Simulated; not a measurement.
**NaH: the effect of functional**

The system is NaH.

```
Na H
1.0
     0.00000    2.42362    2.42362
     2.42362    0.00000    2.42362
     2.42362    2.42362    0.00000
Na H
1 1
Direct
  0.00000 0.00000 0.00000
  0.50000 0.50000 0.50000
```

The cell isn't the ideal one: volume scaled by 0.98.

Alike in all runs:

```yaml
Program: an electronic-structure code
Task: single point
Potentials_or_basis: all-electron LAPW, scalar-relativistic
Basis_error_allowed: 0.001 eV/atom
k_mesh: 9 × 9 × 9
Occupations: fermi-dirac, width 0.05 eV
Spin: no spin polarisation
```

Question: One run gave: gap on the mesh 3.71 eV; pressure -2.3 GPa. Which functional did it use?
A. r2SCAN
B. PBEsol
C. LDA

Answer: C.

| functional | cutoff | gap on the mesh (eV) | pressure (GPa) |
| --- | --- | --- | --- |
| LDA | 153 eV (chosen from the basis error) | 3.71 | -2.3 |
| PBEsol | 153 eV (chosen from the basis error) | 3.86 | -0.8 |
| r2SCAN | 155 eV (chosen from the basis error) | 4.65 | -0.8 |

Caveats: an odd mesh through Γ misses points on the zone boundary, where band edges often lie.

Runs at the PBE level aren't shown here.

Wall times with 2 atoms in the input: PBEsol single point, 1.4 s; LDA single point, 1.5 s; r2SCAN single point, 1.8 s. They ran on one thread of Intel Xeon 6975P-C (Granite Rapids). Each time covers all that its run computed. The hosts were shared, and the program was a development build.
